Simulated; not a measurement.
A 9-atom cell of SiO2 (P3_221) from a materials database, relaxed with r2SCAN. Space group P3_221 (No. 154), trigonal; conventional cell a = 4.919 Å, c = 5.415 Å, 12.61 Å³ an atom. Si is surrounded by 4 O at 1.61–1.62 Å; O is surrounded by 2 Si at 1.61–1.62 Å.

The axes x, y and z are those of this cell:
```xyz
9
Lattice="4.9193 0.0000 0.0000 -2.4597 4.2603 0.0000 0.0000 0.0000 5.4153" Properties=species:S:1:pos:R:3 pbc="T T T"
Si   -1.1532    1.9974    1.8051
Si    1.3065    2.2629    0.0000
Si    2.3064    0.0000    3.6102
O    -1.0896    3.1133    2.9725
O     0.7813    3.6472    4.7776
O     0.3083    1.7600    1.1674
O     1.3700    1.1470    4.2479
O     2.7679    2.5003    0.6377
O     3.2410    0.6130    2.4428
```

Unstrained: The PBE gap is indirect, 5.947 eV (K to Γ), below the direct gap of 6.232 eV at Γ–A (0.10 of the way from Γ). The r2SCAN gap is indirect, 6.601 eV (K to Γ), below the direct gap of 6.886 eV at Γ–A (0.10 of the way from Γ). HSE06 gives an indirect gap of 7.785 eV, from K to Γ; the least direct gap is 8.081 eV at Γ–A (0.10 of the way from Γ). Meshes: PBE 6×6×6, r2SCAN 6×6×6, HSE06 6×6×4. Strains are changes of length per length. After each strain the atoms were relaxed again with r2SCAN within the symmetry that the strain leaves, so tilts or polar shifts that break it weren't tested; points keep the names that they have in the unstrained zone. (Simulation; spin polarisation is off.)

**Question.** Estimate what isotropic -3.0 % on every length does to the gap.

**Answer.** PBE: the gap goes from 5.947 to 6.232 eV (+0.285 eV). r2SCAN: the gap goes from 6.601 to 6.935 eV (+0.334 eV). HSE06: the gap goes from 7.785 to 8.111 eV (+0.326 eV). The r2SCAN energy rises by 14.5 meV an atom.

**Question.** Estimate what isotropic +2.0 % on every length does to the gap.

**Answer.** PBE: the gap goes from 5.947 to 5.771 eV (-0.176 eV); the edges move from K → Γ to M → Γ. r2SCAN: the gap goes from 6.601 to 6.390 eV (-0.211 eV); the edges move from K → Γ to M → Γ. HSE06: the gap goes from 7.785 to 7.583 eV (-0.202 eV); the edges move from K → Γ to M → Γ. The r2SCAN energy rises by 4.8 meV an atom.

**Question.** Estimate what isotropic -1.0 % on every length does to the gap.

**Answer.** PBE: the gap goes from 5.947 to 6.037 eV (+0.090 eV). r2SCAN: the gap goes from 6.601 to 6.708 eV (+0.107 eV). HSE06: the gap goes from 7.785 to 7.889 eV (+0.104 eV). The r2SCAN energy rises by 1.5 meV an atom.

**Question.** Estimate what isotropic -2.0 % on every length does to the gap.

**Answer.** PBE: the gap goes from 5.947 to 6.132 eV (+0.185 eV). r2SCAN: the gap goes from 6.601 to 6.819 eV (+0.218 eV). HSE06: the gap goes from 7.785 to 7.998 eV (+0.213 eV). The r2SCAN energy rises by 6.2 meV an atom.

**Question.** Apply isotropic +3.0 % on every length. How far does the gap move, against the unstrained cell?

**Answer.** PBE: the gap goes from 5.947 to 5.656 eV (-0.291 eV); the edges go from K → Γ to Γ–A (0.81) → Γ. r2SCAN: the gap goes from 6.601 to 6.258 eV (-0.343 eV); the edges go from K → Γ to Γ–A (0.81) → Γ. HSE06: the gap goes from 7.785 to 7.454 eV (-0.331 eV); the edges go from K → Γ to Γ–A (0.81) → Γ. The r2SCAN energy rises by 10.5 meV an atom.

**Question.** Estimate what isotropic +1.0 % on every length does to the gap.

**Answer.** PBE: the gap goes from 5.947 to 5.860 eV (-0.087 eV). r2SCAN: the gap goes from 6.601 to 6.498 eV (-0.103 eV). HSE06: the gap goes from 7.785 to 7.685 eV (-0.100 eV). The r2SCAN energy rises by 1.2 meV an atom.

Where an edge lies off the special points, it is a point of the mesh or the k point where a search put PBE's edge or least direct gap, reused for the other functionals, whose own edges may lie a little apart.

The meshes of the hybrids are coarse, so their gaps aren't converged to the digits shown.

Wall-clock times with 9 atoms in the input: PBE single point (7 runs), 4.4 to 6 s each on 2 threads; r2SCAN single point (7 runs), 10 to 12 s each on 2 threads; HSE06 single point (7 runs), 53 to 70 s each on one NVIDIA H100 GPU, with 2 threads. They ran on 2 threads of AMD EPYC 7R13 (Zen 3), plus one NVIDIA H100 GPU for 7 of the runs. This isn't a like-for-like benchmark. The hosts were shared, so the times are rough. The program was a development build.
